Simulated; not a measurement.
YI3: short molecular dynamics at 2600 K

Theory: DFT PBE+D3(BJ), scalar-relativistic, plane waves, PAW. The runs took a 420 eV cutoff, a shifted (0.5, 0.0, 0.0 steps) 2×1×1 mesh and Fermi–Dirac smearing (0.22 eV). The mesh is coarse. Spin–orbit coupling is left out, which matters for the heavy elements here. No spin polarisation.

16 atoms, starting at 1.10 times the perfect crystal's volume (space group R-3, the cell as given, not relaxed at this level); Nosé–Hoover thermostat at 2600 K, fixed cell; 19 steps of 1.5 fs. The run is short and not equilibrated.

First frame:

```yaml
crystal:
  lattice:
    - [7.72807, 0.00000, 0.00000]
    - [0.00000, 4.46180, -7.18467]
    - [0.00000, 8.92360, 7.18467]
  atoms:
    - { symbol: Y, position: [0.00000, 0.33254, 0.83373] }
    - { symbol: Y, position: [0.50000, 0.83254, 0.33373] }
    - { symbol: Y, position: [0.00000, 0.66746, 0.16627] }
    - { symbol: Y, position: [0.50000, 0.16746, 0.66627] }
    - { symbol: I, position: [0.17152, 0.66030, 0.41093] }
    - { symbol: I, position: [0.67152, 0.16029, 0.91094] }
    - { symbol: I, position: [0.65532, 0.83345, 0.58409] }
    - { symbol: I, position: [0.15532, 0.33345, 0.08409] }
    - { symbol: I, position: [0.17316, 0.00498, 0.75561] }
    - { symbol: I, position: [0.67316, 0.50497, 0.25562] }
    - { symbol: I, position: [0.82848, 0.33971, 0.58906] }
    - { symbol: I, position: [0.32848, 0.83971, 0.08906] }
    - { symbol: I, position: [0.34468, 0.16655, 0.41591] }
    - { symbol: I, position: [0.84468, 0.66655, 0.91591] }
    - { symbol: I, position: [0.82685, 0.99503, 0.24439] }
    - { symbol: I, position: [0.32684, 0.49503, 0.74438] }
```

```
Mean temperature over the second half                                                                                                                                                                                                                           : 2352 K
Mean pressure over the second half (kinetic part included)                                                                                                                                                                                                      : -0.7 GPa
Mean potential energy above the perfect crystal (as given, at volume ratio 1; besides heat the difference comes from the volume, 10 % larger, and the crystal's own forces of up to 0.16 eV/Å; its own run had another smearing, without effect beside its gap) : 55 meV/atom
Drift of the conserved energy over the run                                                                                                                                                                                                                      : 0.012 meV/atom
Mean-square drift of I from first to last step (mean shift of all atoms removed)                                                                                                                                                                                : 0.04 Å²
Mean-square drift of Y from first to last step (mean shift of all atoms removed)                                                                                                                                                                                : 0.05 Å²
```

Pair distribution functions g(r), second half of the run, up to half the cell's height:

```csv
r (Å),I-Y
2.75,0.0
2.85,1.8
2.95,6.8
3.05,9.5
3.15,5.6
3.25,5.2
3.35,1.6
3.45,0.3
3.55,0.0
3.65,0.0
3.75,0.0
```

Along the run (potential energy from its first value; pressure with the kinetic part):

| t (fs) | T (K) | ΔE_pot (meV/atom) | P (GPa) |
| --- | --- | --- | --- |
| 0.0 | 2600 | 0.0 | -1.3 |
| 1.5 | 2601 | -0.1 | -1.3 |
| 3.0 | 2599 | 0.2 | -1.3 |
| 4.5 | 2594 | 0.7 | -1.3 |
| 6.0 | 2586 | 1.6 | -1.2 |
| 7.5 | 2576 | 2.9 | -1.2 |
| 9.0 | 2564 | 4.4 | -1.2 |
| 10.5 | 2548 | 6.3 | -1.1 |
| 12.0 | 2530 | 8.5 | -1.1 |
| 13.5 | 2510 | 10.9 | -1.0 |
| 15.0 | 2487 | 13.7 | -1.0 |
| 16.5 | 2462 | 16.7 | -0.9 |
| 18.0 | 2435 | 20.0 | -0.9 |
| 19.5 | 2406 | 23.6 | -0.8 |
| 21.0 | 2375 | 27.4 | -0.8 |
| 22.5 | 2342 | 31.5 | -0.7 |
| 24.0 | 2308 | 35.7 | -0.6 |
| 25.5 | 2272 | 40.2 | -0.6 |
| 27.0 | 2235 | 44.8 | -0.5 |
| 28.5 | 2196 | 49.5 | -0.4 |

Cost: 1 run of about 3.4 core-minutes (earlier runs that led there not counted), on Intel Xeon Platinum 8375C (Ice Lake) (shared hosts).